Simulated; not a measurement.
**WOF₄ — field gradients at the nuclei**

The cell is a computed structure from the Materials Project (it need not be an observed phase).

Space group I-4 (No. 82); a = 10.9221, c = 6.4088 Å.

| site | Wyckoff | site symmetry | x | y | z |
| --- | --- | --- | --- | --- | --- |
| W | 8g | 1 | 0.7635 | 0.9464 | 0.9639 |
| O | 8g | 1 | 0.3533 | 0.5912 | 0.4851 |
| F9 | 8g | 1 | 0.2945 | 0.4357 | 0.1801 |
| F10 | 8g | 1 | 0.2300 | 0.4474 | 0.7482 |
| F11 | 8g | 1 | 0.1998 | 0.6758 | 0.0554 |
| F13 | 8g | 1 | 0.6216 | 0.0347 | 0.9152 |

One atom of each set is listed; the run and its k-mesh use a cell of 24 atoms with edges of 8.36, 8.36, 8.36 Å.

The numbers come from a DFT calculation (PBE, plane waves and PAW, scalar-relativistic, 420 eV cutoff, Γ-centred 4×4×4 k-points, Fermi–Dirac smearing 0.02 eV).

Conventions: |V_zz| ≥ |V_yy| ≥ |V_xx|, η = (V_xx − V_yy)/V_zz, C_Q = eQV_zz/h. ν_Q = 3|C_Q|/[2I(2I − 1)].

O-17: I = 5/2, Q = -25.58 mb. Nuclear quadrupole moments: year-2017 set (Pyykkö).

Q: Which values are expected at the nuclei?

A: 

| site | atoms | first shell | C_Q (MHz) | η | ν_Q (MHz) |
| --- | --- | --- | --- | --- | --- |
| O | 4 | 2 W at 1.87–1.91 Å, angle 174° | -1.72 | 0.10 | 0.258 |

At O V_zz points along the line of its two bonds (within 3°).

W, F have no stable isotope with a ground-state quadrupole moment in the table, so these sites are left out.

Without spin–orbit coupling the gradients at and beside W can be off by some per cent, at some sites by more.

Hardware: 1 thread of Arm Neoverse V1 (aarch64; 8 cores open to the job, memory cap 2.5 GiB, no GPU), a shared host with a load of 0.8 a core. Wall time 1.9 min, CPU time 1.9 min, peak memory 0.88 GiB.
